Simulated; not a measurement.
Runs of the program on AlRh. Symmetry: Pm-3m, No. 221, cubic system. Conventional cell: a = 2.977 Å, b = 2.977 Å, c = 2.977 Å, α = 90.00°, β = 90.00°, γ = 90.00°. Rh (site symmetry m-3m) is surrounded by 8 Al at 2.58 Å. Al (site symmetry m-3m) is surrounded by 8 Rh at 2.58 Å. The cell comes from a database or a generator and needn't be the stable form of this composition.

```csv
task,level,spin,cell,k mesh,cutoff (eV),points for each segment of the path,gap on the mesh (eV),pressure (GPa),relaxed volume (Å³/atom)
band structure,PBE,off,as given,9 × 9 × 9,420,14,none,4.8,-
relaxation of cell and atoms,PBEsol+D4,off,relaxed,9 × 9 × 9,420,-,none,0.0,12.87
band structure,r2SCAN,off,as given,9 × 9 × 9,500,14,none,0.0,-
band structure,revPBE,off,as given,9 × 9 × 9,420,14,none,7.6,-
band structure,PBEsol,off,as given,9 × 9 × 9,420,14,none,-1.2,-
band structure,PBEsol,"SOC, no magnetisation",as given,7 × 7 × 7,420,14,none,(a),-
relaxation of the atoms,PBE,off,atoms relaxed,9 × 9 × 9,420,-,none,4.8,-
relaxation of cell and atoms,PBEsol,off,relaxed,9 × 9 × 9,420,-,none,0.0,(b)
```

Alike in all rows: potentials or basis built-in PAW; smearing fermi-dirac 0.05 eV.

Task: Estimate the missing entries.

Result: (a) -1.3; (b) 13.12.

Caveats: the PAW data sets come from PBE, with cores solved anew for the run's functional, which leaves a small shift of forces and pressure (some runs); the plane-wave basis is chosen anew once the cell has moved, so the energies of steps on either side of that aren't comparable (some runs); pairwise dispersion overbinds metals, which lowers pressure and volume (some runs); the relaxation stopped at its first step, so nothing moved (some runs); the thresholds are loose for stress (some runs).

A k mesh can miss the band edges, and rows without SOC leave out spin-orbit coupling on Rh.

A gap of «none» marks a metal or a gap under the smearing width.

Timing: 8 timed runs behind this (inputs of 2 atoms) took 0.57 to 4.9 s of wall time each (median 1.5 s), on 2 threads of Arm Neoverse V2. Among them: PBE relaxation, 0.57 s; PBE band structure, 0.85 s; PBEsol band structure, 0.96 s; r2SCAN band structure, 2 s; PBEsol+D4 cell relaxation, 3.8 s; PBEsol band structure with spin-orbit coupling, 4.9 s. Launch command: `dft run input.yaml --threads 2 --pin off --max-ram 5632MiB --backend cpu --events-out ev --progress --plain --runs-dir out`. This isn't a like-for-like benchmark. The hosts were shared, so the times are rough. The program was a development build.
